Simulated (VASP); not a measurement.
A run of VASP 6.6.1 is set up as follows.

INCAR

```
PREC     = Accurate       # precision mode
ENCUT    = 520            # plane-wave cutoff, eV
EDIFF    = 1E-7           # SCF threshold, eV
ISMEAR   = 0              # smearing method
SIGMA    = 0.1            # smearing width, eV
LREAL    = False          # projectors in reciprocal space
LASPH    = True           # aspherical terms in the spheres
NELM     = 100            # most SCF steps
ALGO     = Fast           # electronic algorithm
ISIF     = 2              # what is computed and relaxed
LWAVE    = False          # write WAVECAR
LCHARG   = False          # write CHGCAR
GGA      = PS             # functional
NBANDS   = 23             # bands
```

The input KPOINTS:

```
regular mesh
0
Gamma
  12 12 8
```

POSCAR

```
TiH2
1.0
    2.2317548155      2.2317548155      0.0000000000
   -2.2317548155      2.2317548155      0.0000000000
    0.0000000000      0.0000000000      4.3234779564
Ti H
2 4
Direct
    0.0000000000      0.0000000000      0.0000000000
    0.5000000000      0.5000000000      0.5000000000
    0.0000000000      0.5000000000      0.7500000000
    0.5000000000      0.0000000000      0.7500000000
    0.5000000000      0.0000000000      0.2500000000
    0.0000000000      0.5000000000      0.2500000000
```

Potentials or basis: VASP PAW PBE potentials, release 64 (Ti_sv, H).

Command:

```bash
$ cat potpaw_PBE.64/Ti_sv/POTCAR potpaw_PBE.64/H/POTCAR > POTCAR
$ mpirun -np 1 vasp_std > vasp.out
```

(1) What does it give for the pressure?

(2) Estimate the band gap on the k mesh.

Results:

(1) -4.0 GPa.

(2) none (metal or under the smearing width).

Caveat: the PAW data sets were made with another functional, which shifts forces and pressure a little.

The PBEsol single point behind this (6 atoms in its input) needed 3.4 min (wall time) on one MPI rank of Intel Xeon 6975P-C (Granite Rapids). The host was shared with other jobs, which can slow a run.
